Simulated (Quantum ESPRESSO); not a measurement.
MnH2O2 (Pyrochroite) under changes of volume

One of the cells (8.196 Å³/atom); the others are scaled copies at fixed shape and fractional positions:

```xyz
5
Lattice="3.2500 0.0000 0.0000 -1.6250 2.8146 0.0000 0.0000 0.0000 4.4800" Properties=species:S:1:pos:R:3 pbc="T T T"
Mn    0.0000    0.0000    0.0000
O     1.6250    0.9382    3.4675
O     0.0000    1.8764    1.0125
H     1.6250    0.9382    2.4819
H     0.0000    1.8764    1.9981
```

```yaml
Program: Quantum ESPRESSO 7.5
Functional: PBE
Potentials_or_basis: SSSP 1.3 efficiency PBE
Cutoff: 884 eV
Density_cutoff: 10612 eV
k_mesh: 9 × 9 × 6
Occupations: fermi-dirac, width 0.05 eV
Spin: collinear spin, ferromagnetic start
Starting_moments: "[4.0, 0.0, 0.0, 0.0, 0.0] μB"
```

```csv
volume (Å³/atom),energy over the lowest point (meV/atom),pressure (GPa),gap on the mesh (eV),largest force (eV/Å)
7.704,?,?,?,?
7.868,49.52,18.0,0.27,1.074
8.032,32.77,14.1,0.28,1.193
8.196,19.77,10.7,0.28,1.307
8.360,10.18,7.5,0.29,1.417
8.524,3.68,4.6,0.30,1.523
8.688,0.00,2.0,0.30,1.625
```

**Question.** What does the run at 7.704 Å³/atom give?

**Answer.** Energy over the lowest point 70.40 meV/atom; pressure 22.2 GPa; gap on the mesh 0.27 eV; largest force 0.952 eV/Å.

Worked out: A Birch-Murnaghan fit of order 3 (a polynomial in V^(-2/3)) to the other rows has its minimum at 8.85 Å³/atom, just outside them, with B0 = V·E''(V) = 123 GPa and B' = 4.1 at fixed shape and positions, which overstates the stiffness. It gives 70.40 meV/atom at 7.704 Å³/atom, against the run's 70.40, and -dE/dV = 22.6 GPa, against 22.2. A straight line through the other rows of the gap, of slope 0.317 eV per unit of ln V, extrapolates to 0.26 eV, against the run's 0.27.

Energies are extrapolated to zero smearing.

Caveats: an odd mesh through Γ misses points on the zone boundary, where band edges often lie; a cell with one magnetic atom can't hold antiferromagnetic order, which such compounds often take; forces of over 1 eV/Å show positions far from the minimum, so gaps and moduli don't describe the material at rest (some runs).

Cost: 7 timed runs behind this (PBE single point; inputs of 5 atoms) needed 2.8 to 3.2 min of wall time each (median 2.8 min), on 2 threads of Arm Neoverse V2. Launch command: `OMP_NUM_THREADS=2 pw.x -in pw.in > pw.out`. The hosts were shared with other jobs.
